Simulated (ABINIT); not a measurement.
Crystal: SmS.

```
Sm S
1.0
     0.00000    2.94000    2.94000
     2.94000    0.00000    2.94000
     2.94000    2.94000    0.00000
Sm S
1 1
Direct
  0.50000 0.50000 0.50000
  0.00000 0.00000 0.00000
```

- Program: ABINIT 10.8.3 (patched build)
- Task: relaxation of cell and atoms
- Functional: LDA
- Potentials or basis: JTH PAW LDA v2.0
- Cutoff: 544 eV
- k mesh: 6 × 6 × 6
- Occupations: fermi-dirac, width 0.05 eV
- Spin: collinear spin, ferromagnetic start
- Starting moments: [5.0, 0.0] μB

At the start: pressure -7.5 GPa; volume 25.41 Å³/atom.

Q: How do energy, volume and symmetry change on relaxing?

A: Over 6 steps the energy falls by 86.4 meV/atom and the volume is 22.16 Å³/atom (-12.8 %); space group Fm-3m (No. 225, to 0.05 Å); moment 5.77 μB per cell.

The path:
| step | energy change (eV) | largest force (eV/Å) | pressure (GPa) | volume (Å³) |
| --- | --- | --- | --- | --- |
| 1 | 0.0000 | 0.0000 | -7.55 | 50.82 |
| 2 | -0.0514 | 0.0000 | -6.58 | 49.66 |
| 3 | -0.1672 | 0.0000 | 1.80 | 43.31 |
| 4 | -0.1726 | 0.0000 | -0.30 | 44.49 |
| 5 | -0.1727 | 0.0000 | -0.01 | 44.32 |
| 6 | -0.1727 | 0.0000 | 0.00 | 44.31 |

Final structure:
```
Sm S
1.0
     0.00000    2.80865    2.80865
     2.80865    0.00000    2.80865
     2.80865    2.80865    0.00000
Sm S
1 1
Direct
  0.50000 0.50000 0.50000
  0.00000 0.00000 0.00000
```

Caveat: the magnetic or orbital state may not be the lowest; the volume moved by -13 % from the deposited cell, more than functionals usually miss; without U or exact exchange the f levels are misplaced, which can close gaps and shift moments and volumes.

A run of the LDA cell relaxation behind this (2 atoms in its input) needed 82 s of wall time on 4 MPI ranks of Intel Xeon 6975P-C (Granite Rapids). Command: `mpirun --bind-to none -np 4 abinit run.abi > log 2>&1`. The host was shared with other jobs, which can slow a run.
